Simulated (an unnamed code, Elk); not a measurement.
# Core levels against volume in PbS

```yaml
crystal:
  lattice:
    - [0.00000, 2.96500, 2.96500]
    - [2.96500, 0.00000, 2.96500]
    - [2.96500, 2.96500, 0.00000]
  atoms:
    - { symbol: Pb, position: [0.00000, 0.00000, 0.00000] }
    - { symbol: S, position: [0.50000, 0.50000, 0.50000] }
```

Atom numbers follow the list: Pb1, S2.

The conventional cell has a = 5.930 Å, b = 5.930 Å, c = 5.930 Å, α = 90.00°, β = 90.00°, γ = 90.00°. Around Pb (atom 1) lie 6 S at 2.96 Å. S (atom 2) has 6 Pb at 2.96 Å as nearest neighbours.

The cell is COD entry 9000001, as deposited and not checked against the literature; nothing was relaxed.

Level of theory: DFT, PBE, all-electron APW+lo, Dirac cores, scalar-relativistic bands in Elk 11.2.3 with local patches.

Numerical set-up: a Γ-centred 8×8×8 k mesh, Fermi–Dirac smearing of 0.0272 eV, R·Kmax = 8 on the mean sphere radius, lmax = 10, no spin polarisation; local orbitals for empty d or f shells were added to the species files; the unnamed code's LAPW agrees with Elk's plain run of this crystal within 0.15 eV in the gap (where the two part, Elk's levels and gaps are left out).

The cell is scaled evenly. Fractional coordinates are held (clamped ions).

Sphere radii are held at Pb 2.80, S 2.20 bohr; cores are solved by the Dirac equation on point nuclei.

Only quantities that a quadratic follows smoothly over the whole series are listed; rougher ones are left out.

```tsv
ln(V/Vcell)	Pb 5p3/2 below the valence top (eV)	S 2p3/2 below the valence top (eV)
-0.0619	75.627	149.954
-0.0408	75.561	149.835
-0.0101	75.476	149.673
0.0000	75.451	149.623
0.0100	75.426	149.572
0.0198	75.404	149.525
0.0392	75.364	149.435
0.0583	75.329	149.351
```

Problem. Fit the series: how does the valence top move against each core level?

Solution. Least-squares fits y = p0 + p1 x + p2 x² to the rows give Pb 5p3/2 below the valence top (eV): p1 = -2.46, p2 = 6.4; S 2p3/2 below the valence top (eV): p1 = -4.99, p2 = 5.9. Were the core levels fixed on an absolute scale, p1 would be the deformation potential of the valence top; they shift too, and differently on each atom.

Problem. One run, at ln(V/Vcell) = -0.0202, is withheld. Predict its row.

Solution. The fits give 75.503, 149.725; the run gave 75.503, 149.725.

Wall-clock times with 2 atoms in the input: unnamed code, 18 s, on one thread of Arm Neoverse N1 or Intel Xeon 6975P-C (Granite Rapids), where recorded. The times give a sense of scale. Some hosts were shared, and the unnamed code was a development build.
